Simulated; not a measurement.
# HfS: altered inputs and their outcomes

The task, for HfS: alter the input in ways that users do by mistake, and trace each outcome to its cause.

Computed with an electronic-structure code (DFT PBE, scalar-relativistic, plane waves, PAW, unless a step's input says otherwise).

2 further runs of the same task are left out: 2 that didn't finish.

## 1. The starting structure

Symmetry: P-6m2, No. 187, hexagonal system. Conventional cell: a = 3.385 Å, b = 3.385 Å, c = 3.429 Å, α = 90.00°, β = 90.00°, γ = 120.00°. Around Hf (site symmetry -6m2) lie 6 S at 2.60 Å. S (site symmetry -6m2) is surrounded by 6 Hf at 2.60 Å.

Structure file:

```
Hf S
1.0
     3.38520    0.00000    0.00000
    -1.69260    2.93167    0.00000
     0.00000    0.00000    3.42924
Hf S
1 1
Cartesian
  0.0000 0.0000 0.0000
  1.6926 0.9772 1.7146
```

Source of the structure: the Materials Project (structure only). It is taken as it stands there.

## 2. The base input

The input, input.yaml:

```yaml
crystal:
  lattice:
    - [3.3851959966, 0.0, 0.0]
    - [-1.6925979983, 2.9316657298, 0.0]
    - [0.0, 0.0, 3.42923596]
  atoms:
    - { symbol: Hf, position: [0.0, 0.0, 0.0] }
    - { symbol: S, position: [0.66666667, 0.33333333, 0.5] }
basis:
  ecutwfc: 420
kpoints:
  mp_grid: { grid: [12, 12, 12] }
hamiltonian:
  xc: pbe
scf:
  occupations: { method: gaussian, width: 0.1 }
output:
  forces: true
  stress: true
  eigenvalues: true
  populations: true
  write_density: true
  write_potential: true
  elf: true
  volumetric_format: npy
```

Its results, from an earlier run: -8313.2052 eV/atom at zero smearing, pressure 2.25 GPa, largest force 0.000 eV/Å, no gap on the mesh, in 7 SCF cycles and 9.3 s.

Besides its fault, a trial may differ from the base in small things (no populations, a cap on cycles, a coarser mesh, a wider smearing) that keep it short.

## 3. Trial 1

The input, input.yaml:

```yaml
crystal:
  lattice:
    - [3.3851959966, 0.0, 0.0]
    - [-1.6925979983, 2.9316657298, 0.0]
    - [0.0, 0.0, 3.42923596]
  atoms:
    - { symbol: Hf, position: [0.0, 0.0, 0.0] }
    - { symbol: S, position: [0.6666666667, 0.3333333333, 0.5] }
basis:
  ecutwfc: 420
kpoints:
  mp_grid: { grid: [12, 12, 12] }
hamiltonian:
  xc: pbe
scf:
  occupations: { method: gaussian, width: 0.1 }
output:
  forces: true
  stress: true
  eigenvalues: true
magnetisation:
  spin_polarized: true
```

Started as:

```sh
dft run input.yaml --threads 1 --pin off --max-ram 2560MiB --backend cpu --events-out ev --progress --plain --runs-dir out
```

Log:

```text
Error: YAML parse error: error: line 21 column 1: unknown field `magnetisation`, expected one of crystal, accuracy, basis, kpoints, hamiltonian, magnetization, projection, total_charge, correlation, batch, efield, external_charges, scf, relax, neb, saddle, md, ramp, phonons, dielectric, real_time, elastic, magnetic_configurations, gw, evaluate, workflow, output, checkpoint, execution
  --> <input>:21:1
   |
19 |   stress: true
20 |   eigenvalues: true
21 | magnetisation:
   | ^ unknown field `magnetisation`, expected one of crystal, accuracy, basis, kpoints, hamiltonian, magnetization, projection, total_charge, correlation, batch, efield, external_charges, scf, relax, neb, saddle, md, ramp, phonons, dielectric, real_time, elastic, magnetic_configurations, gw, evaluate, workflow, output, checkpoint, execution
22 |   spin_polarized: true
23 | checkpoint: { write: ck, compress: false, write_wavefunctions: fa…
   |
```

It took 0.04 s on 1 thread of Intel Xeon at 2.70GHz, shared host; peak memory 0.027 GiB.

Cause: The input was turned down. The fault is a key that the program doesn't know. The parser takes only the keys that it knows. Remedy: the key removed, its setting being given under the right name.

## 4. Trial 2

Edit input.yaml of step 2 so:

```diff
@@ -7,3 +7,3 @@
     - { symbol: Hf, position: [0.0, 0.0, 0.0] }
-    - { symbol: S, position: [0.66666667, 0.33333333, 0.5] }
+    - { symbol: S, position: [0.6666666667, 0.3333333333, 0.5], spin: 2.0 }
 basis:
@@ -21,5 +21,3 @@
   populations: true
-  write_density: true
-  write_potential: true
-  elf: true
-  volumetric_format: npy
+magnetization:
+  spin_polarized: false
```

Started as:

```sh
dft run input.yaml --threads 1 --pin off --max-ram 2560MiB --backend cpu --events-out ev --progress --plain --runs-dir out
```

Log:

```text
Error: inconsistent input (magnetization.spin_polarized): false but per-atom `spin:`, `per_species`, `initial_magnetization`, `magnetic_field`, or `spin_locking` is set
```

Wall time 0.04 s (1 thread of Intel Xeon at 2.70GHz, shared host); peak memory 0.037 GiB.

Cause: The program refused the input before any cycle. The fault is starting moments without spin polarisation. Moments need two spin channels. Remedy: the moments removed, as the crystal is non-magnetic.

## 5. Trial 3: the input is changed

The input, input.yaml:

```yaml
crystal:
  lattice:
    - [3.3851959966, 0.0, 0.0]
    - [-1.6925979983, 2.9316657298, 0.0]
    - [0.0, 0.0, 3.42923596]
  atoms:
    - { symbol: Hf, position: [0.0, 0.0, 0.0] }
    - { symbol: S, position: [0.6666666667, 0.3333333333, 0.5] }
basis:
  ecutwfc: 420
kpoints:
  mp_grid: { grid: [12, 12, 12] }
hamiltonian:
  xc: pbe
scf:
  occupations: { method: gaussian, width: 0.1 }
  max_iter: 3
output:
  forces: true
  stress: true
  eigenvalues: true
```

Started as:

```sh
dft run input.yaml --threads 1 --pin off --max-ram 2560MiB --backend cpu --events-out ev --progress --plain --runs-dir out
```

Log:

```text
Warning: RAYON_NUM_THREADS=1 ignored (pool sized by the plan → 1); use --threads N
Engine: dft, x86_64-unknown-linux-gnu
Pseudopotentials: kind: paw
Pseudopotential: Hf, paw, valence charge 26, recommended cutoff 420 eV (normal), Hf.paw
Pseudopotential: S, paw, valence charge 6, recommended cutoff 420 eV (normal), S.paw
Functional definition: PBE
  parameter kappa = 0.804
  parameter beta = 0.06672455060314922
  exchange = pbe_x(kappa = kappa, mu = beta*pi^2/3)
  correlation = pbe_c(beta = beta)
Crystal: 2 atoms, lattice volume = 34.033 Å³
Basis set: ecut = 420 eV, 671 PW (Γ), exchange–correlation on 48×48×48 points (8 copies of the dense FFT grid, shifted against one another)
Bands: 20, of which v1, the nominal top of the filled ones, is band 16 counted from 1 (15 counted from 0)
Symmetry: 12 space group operations
Space group: P-6m2 (ITA 187), of the structure as read, at distance tolerance 3.2e-5 Å
k-points: 133 of 1728 (time reversal used)
Non-local potential: Hf, projectors of the file, l = 0: 3, l = 1: 2, l = 2: 2, l = 3: 3
Non-local potential: S, projectors of the file, l = 0: 2, l = 1: 2, l = 2: 2
PAW form: soft (Blöchl's): semilocal exchange-correlation on the pseudo side does not see the compensation charge
PAW one-centre angular grid: Hf, 590 points (default); XC on 64 Gauss nodes
PAW one-centre angular grid: S, 110 points (default); XC on 64 Gauss nodes
Initial density: superposition of atomic densities (neutral atoms: chi_scale 0, normalization atom), corrected by the library's trained network
Initial wavefunctions: pseudopotential atomic-orbital guess
Functional: x = pbe(κ = 0.804, μ = 0.2195149727645171), c = pbe(β = 0.06672455060314922)
SCF iter   1: F=—  HF=-16626.413919 eV  |F-HF|=—  |Δ(HF+E_count)|=         —  Δρ=5.61e-3  dr2=1.27e-2  ethr=1.77e-3  ⟨swp⟩=4.1  Hψ=25594  notcnv=0
preconditioner: auto → none  [metal: Δε(μ)=0.064 eV  Ē_g=17.276 eV  σ=0.100 eV  W_gap=0.34  n_scr=8 (ndim 8)  ℏωp=34.9 eV  f_vac=0.000  D(μ)=0.11/eV (n_scr^D=0)  sad-step TF]
SCF iter   2: F=—  HF=-16626.411796 eV  |F-HF|=—  |Δ(HF+E_count)|=   2.12e-3  Δρ=3.48e-3  dr2=5.27e-3  ethr=3.96e-5  ⟨swp⟩=3.1  Hψ=14849  notcnv=0
SCF iter   3: F=—  HF=-16626.411380 eV  |F-HF|=—  |Δ(HF+E_count)|=   4.15e-4  Δρ=1.46e-3  dr2=1.12e-3  ethr=1.65e-5  ⟨swp⟩=3.2  Hψ=16428  notcnv=0
Error: did not converge after 3 iterations: onsite_residual = 1.40e-3 (threshold 1.00e-7), under the density mixer `msr1`, which `scf.mixing.algorithm: auto` chose by the deck's other keys (type `scf.mixing.algorithm: msr1` to keep it); raise `scf.max_iter`, which need not help a stalled SCF, or adjust the mixing (`scf.mixing`) or, under a smearing, its width (`scf.occupations.width`, in either direction: another width is another result); this SCF holds its density and magnetisation to the symmetry operations that it keeps, and cannot end on a state that breaks one of them: if the state sought breaks one, re-run with `crystal.symmetry.detect: false`, without `crystal.symmetry.time_reversal: true`, on a non-collinear deck whose state breaks time reversal, with `crystal.symmetry.time_reversal: false` beside it (there exact exchange or a DFT+U term alone can polarise the run; a magnetic state wants starting moments), where the deck allows it (that run may end on another state, and need not converge either); this run sums exchange and correlation on more points than the dense box has (`basis.xc_grid`), where a deck that converges on the dense box may not converge: try another level (where the key is left out runs that use forces, runs that use the stress, dielectric runs by a finite field, finite-displacement phonons, runs of phonons.displacement_patterns under a GGA or a meta-GGA, phonons by method: dfpt, dielectric runs by the response, runs on support functions, runs on PAW files under a meta-GGA or a hybrid on one, runs at kind: all_electron or under a hybrid on a GGA, runs under a text's formulas of a gradient, and runs on PAW files that evaluate rPW86 or Becke's exchange or LYP's correlation can take a finer level, which can go by the root key accuracy; a number is taken as typed), or, where it is served, `1`, the dense box, on which forces and the stress change with where the atoms sit on the grid; a lower level also moves a field's Born charges, by the response (dielectric, § Limitations, in the input reference) or by a finite field; under a meta-GGA, try another mixer (`scf.mixing.algorithm: anderson` or `broyden`); mind that the stability of the state on which such a run converges can go unchecked at the default of `scf.lower_state_search`; see `basis.xc_grid`, Limitations — the other mixer that `auto` picks from is left to try (`scf.mixing.algorithm: broyden`); it can need more iterations, either can converge an SCF that the other leaves open, and the two can end on different states; the input reference at `scf.mixing.algorithm` says more, and from which start to try it
```

Wall time 6.7 s (1 thread of Intel Xeon at 2.70GHz, shared host); peak memory 0.38 GiB.

**Diagnosis.** The run ended without meeting its threshold. The fault is too few SCF iterations allowed. The limit came before the density residual met its threshold. The cure is a higher limit, or the default one.

## 6. Trial 4: the input is changed

The input, input.yaml:

```yaml
crystal:
  lattice:
    - [3.3851959966, 0.0, 0.0]
    - [-1.6925979983, 2.9316657298, 0.0]
    - [0.0, 0.0, 3.42923596]
  atoms:
    - { symbol: Hf, position: [0.0, 0.0, 0.0] }
    - { symbol: S, position: [0.6666666667, 0.3333333333, 0.5] }
basis:
  ecutwfc: 420
kpoints:
  mp_grid: { grid: [12, 12, 12] }
hamiltonian:
  xc: pbe
scf:
  occupations: { method: gaussian, width: 0.1 }
  n_extra_bands: 0
output:
  forces: true
  stress: true
  eigenvalues: true
```

Started as:

```sh
dft run input.yaml --threads 1 --pin off --max-ram 2560MiB --backend cpu --events-out ev --progress --plain --runs-dir out
```

Log:

```text
Error: inconsistent input (scf.n_extra_bands, scf.occupations.method): n_bands = 16 leaves no empty band above the 16 bands per channel that the deck's 32 electrons occupy, and the occupations search for the Fermi level (a smearing at a finite width, or tetrahedra): a level found among occupied bands alone can fill a metal as an insulator; raise scf.n_extra_bands until at least 17 bands are solved (omitted, it auto-derives to 20) (see scf.n_extra_bands in the input reference)
```

Run time: 0.09 s. Hardware: 1 thread of Intel Xeon at 2.70GHz, shared host; peak memory 0.084 GiB.

**Diagnosis.** The program refused the input before any cycle. The fault is no empty bands beside a smearing. A smearing spreads electrons over states above the Fermi level, and these must be among the bands solved. The cure is more bands, as the default count gives.

## 7. Trial 5: the input is changed

The input, input.yaml:

```yaml
crystal:
  lattice:
    - [3.3851959966, 0.0, 0.0]
    - [-1.6925979983, 2.9316657298, 0.0]
    - [0.0, 0.0, 3.42923596]
  atoms:
    - { symbol: Hf, position: [0.0, 0.0, 0.0] }
    - { symbol: S, position: [0.6666666667, 0.3333333333, 0.5] }
basis:
  ecutwfc: 420
kpoints:
  mp_grid: { grid: [12, 12, 12] }
hamiltonian:
  xc: gga
scf:
  occupations: { method: gaussian, width: 0.1 }
output:
  forces: true
  stress: true
  eigenvalues: true
```

Started as:

```sh
dft run input.yaml --threads 1 --pin off --max-ram 2560MiB --backend cpu --events-out ev --progress --plain --runs-dir out
```

Log:

```text
Error: YAML parse error: error: line 14 column 7: hamiltonian.xc: unknown variant `gga`, expected one of `lda`, `lda-pw`, `pw92`, `pbe`, `pbesol`, `rpbe`, `revpbe`, `blyp`, `pbe0`, `revpbe0`, `b3lyp`, `b3lyp5`, `hse06`, `wpbeh`, `hiss`, `lc_wpbe`, `cam_b3lyp`, `hf`, `r2scan`, `r2scanh`, `r2scan0`, `r2scan50`
  --> <input>:14:7
   |
12 |   mp_grid: { grid: [12, 12, 12] }
13 | hamiltonian:
14 |   xc: gga
   |       ^ hamiltonian.xc: unknown variant `gga`, expected one of `lda`, `lda-pw`, `pw92`, `pbe`, `pbesol`, `rpbe`, `revpbe`, `blyp`, `pbe0`, `revpbe0`, `b3lyp`, `b3lyp5`, `hse06`, `wpbeh`, `hiss`, `lc_wpbe`, `cam_b3lyp`, `hf`, `r2scan`, `r2scanh`, `r2scan0`, `r2scan50`
15 | scf:
16 |   occupations: { method: gaussian, width: 0.1 }
   |
```

Wall time 0.04 s (1 thread of Intel Xeon at 2.70GHz, shared host); peak memory 0.027 GiB.

**Diagnosis.** The program refused the input before any cycle. The fault is a functional's name that the program doesn't know. The name isn't in the program's list. Remedy: a listed name.

## 8. What came out

| quantity | value |
| --- | --- |
| trial 1 | a key that the program doesn't know: refused |
| trial 2 | starting moments without spin polarisation: refused |
| trial 3 | too few SCF iterations allowed: not converged |
| trial 4 | no empty bands beside a smearing: refused |
| trial 5 | a functional's name that the program doesn't know: refused |

**Reading.** Of the 5 altered inputs in this session: 4 refused and 1 not converged or ended by an error.
